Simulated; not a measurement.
## InTe under changes of volume

One of the cells (29.218 Å³/atom); the others are scaled copies at fixed shape and fractional positions:

```
CELL_PARAMETERS angstrom
0.00000 3.08000 3.08000
3.08000 0.00000 3.08000
3.08000 3.08000 0.00000
ATOMIC_POSITIONS crystal
Te 0.50000 0.50000 0.50000
In 0.00000 0.00000 0.00000
```

```yaml
Program: an electronic-structure code
Functional: PBEsol
Dispersion: D3(BJ)
Potentials_or_basis: built-in PAW
Cutoff: "420 eV (not typed: the program's choice for these potentials)"
k_mesh: 8 × 8 × 8
Occupations: fermi-dirac, width 0.05 eV
Spin: no spin polarisation
```

```csv
volume (Å³/atom),energy over the lowest point (meV/atom),pressure (GPa)
27.465,?,?
28.049,0.00,0.0
28.634,2.18,-1.1
29.218,7.99,-2.0
29.802,16.99,-2.9
30.387,28.81,-3.6
30.971,43.15,-4.2
```

Q: What does the run at 27.465 Å³/atom give?

A: Energy over the lowest point 2.01 meV/atom; pressure 1.2 GPa.

Worked out: A Birch-Murnaghan fit of order 3 (a polynomial in V^(-2/3)) to the other rows has its minimum at 28.02 Å³/atom, just outside them, with B0 = V·E''(V) = 54 GPa and B' = 4.9. It gives 1.89 meV/atom at 27.465 Å³/atom, against the run's 2.01, and -dE/dV = 1.1 GPa, against 1.2.

Energies are extrapolated to zero smearing.

Caveats: pairwise dispersion overbinds metals, which lowers pressure and volume; the PAW data sets come from PBE, with cores solved anew for the run's functional, which leaves a small shift of forces and pressure.

Time and hardware: 7 timed runs behind this (PBEsol+D3(BJ) single point; inputs of 2 atoms) took 1.1 to 1.8 s of wall time each (median 1.2 s), on 2 threads of Arm Neoverse V1. Launch command: `dft run input.yaml --threads 2 --pin off --max-ram 5120MiB --backend cpu --events-out ev --progress --plain --runs-dir out`. The hosts were shared, so the times are rough. The program was a development build.
